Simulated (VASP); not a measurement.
## SrBi2O6: atomic charges with PBEsol+D3

The system is SrBi2O6.

```xyz
9
Lattice="5.5406 0.0000 0.0000 -2.7703 4.7983 0.0000 0.0000 0.0000 5.3400" Properties=species:S:1:pos:R:3 pbc="T T T"
Bi    2.8003    1.6135    2.6370
Bi   -0.0009    3.1679    2.7031
Sr   -0.0085    0.0106    0.0282
O     1.6485    2.9379    3.8234
O     2.0652    0.0401    3.9117
O    -0.9838    1.7776    3.9386
O     0.9982    1.7727    1.4939
O    -1.7470    2.9783    1.4027
O     3.3482   -0.0280    1.4239
```

The cell isn't the ideal one: atoms moved at random, drawn with an rms of 0.1 Å.

```
Program                : VASP 6.6.1
Task                   : atomic charges
Functional             : PBEsol
Dispersion             : D3
Potentials or basis    : VASP PAW PBE potentials, release 64 (Bi_d, Sr_sv, O_s)
Cutoff                 : 400 eV
k mesh                 : 6 × 6 × 5
Occupations            : fermi-dirac, width 0.02 eV
Spin                   : no spin polarisation
Further INCAR settings : ALGO = Normal; EDIFF = 1e-06
```

```json
{"Pressure": "0.3 GPa", "Largest force": "2.078 eV/Å", "Band gap on the k mesh": "1.23 eV, indirect (least direct gap 1.34 eV)", "Valence electrons inside the program's atomic spheres": "Bi 12.74, 12.80; Sr 7.93; O 5.90, 5.81, 5.83, 5.86, 5.84", "Dispersion energy per atom": "-0.133 eV"}
```

Forces on the atoms (eV/Å):
```
Bi  -0.645 -0.927  0.447
Bi  -1.181  0.956 -0.696
Sr  -0.008 -0.107 -0.090
O    1.685  0.531  1.095
O    0.245 -0.349 -0.712
O   -0.893  0.079 -0.920
O    0.082 -0.160 -0.084
O    0.247 -0.046  0.749
O    0.468  0.024  0.211
```

Stress tensor (GPa, compression positive):
```
 2.38  0.29  0.46
 0.29  0.23 -0.11
 0.46 -0.11 -1.57
```

Levels at points of the mesh, in eV from the valence-band top:
```csv
k point,band 35,band 36,band 37,band 38,band 39,band 40,band 41,band 42
"(0.00, 0.00, 0.00)",-0.42,-0.32,-0.26,-0.11,1.23,3.10,6.48,7.07
"(0.50, 0.00, 0.00)",-0.42,-0.34,-0.30,-0.05,2.57,3.01,6.23,7.10
"(0.00, 0.50, 0.00)",-0.46,-0.41,-0.22,-0.07,2.66,2.94,6.43,7.06
"(0.50, 0.50, 0.00)",-0.40,-0.37,-0.20,-0.07,2.65,2.88,6.39,6.97
```

It took 3.9 min on 1 thread of Intel(R) Xeon(R) Platinum 8488C (Sapphire Rapids), on a shared host, peak memory 0.45 GiB.

Caveat: the PAW data sets were made with another functional, which shifts forces and pressure a little; spin-orbit coupling is left out, which as a rule narrows the gap of such compounds by several tenths of an eV; an odd mesh through Γ misses points on the zone boundary, where band edges often lie.
